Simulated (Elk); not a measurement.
**Core levels of Sc**

```
Sc
1.0
    -1.91721    1.91721    1.71760
     1.91721   -1.91721    1.71760
     1.91721    1.91721   -1.71760
Sc
1
Cartesian
  0.0000 0.0000 0.0000
```

Structure from Materials Project entry mp-1056366 (possibly hypothetical), not relaxed further.

Spin polarisation is left out, and whether a magnetic state lies lower isn't shown here.

All numbers below come from Elk 11.2.3 with local patches, DFT, PBE, all-electron APW+lo, Dirac cores, scalar-relativistic bands.

Numerical set-up: a Γ-centred 11×11×11 k mesh, Fermi–Dirac smearing of 0.0816 eV, R·Kmax = 8 on the mean sphere radius, lmax = 10, no spin polarisation; no run of a second program bears this one out, and levels, gaps and moments can depend on Elk's basis and start.

Levels are Kohn–Sham eigenvalues in eV below the Fermi level. Cores are solved by the Dirac equation on point nuclei, without Breit or QED terms; the bands are scalar-relativistic. These are initial-state values: measured binding energies are usually larger (except deep s levels of the heaviest atoms), while splittings and shifts carry over better.

Sc (sphere radius 2.40 bohr, 19.07 e inside): 1s 4391.1, 2s 468.79, 2p1/2 385.81, 2p3/2 381.17

Problem. What are the spin–orbit splittings of the core shells of Sc?

Solution. 2p 4.6 eV.

Time and hardware: the Elk run behind this took 19 s (wall time) on one thread (processor not recorded).
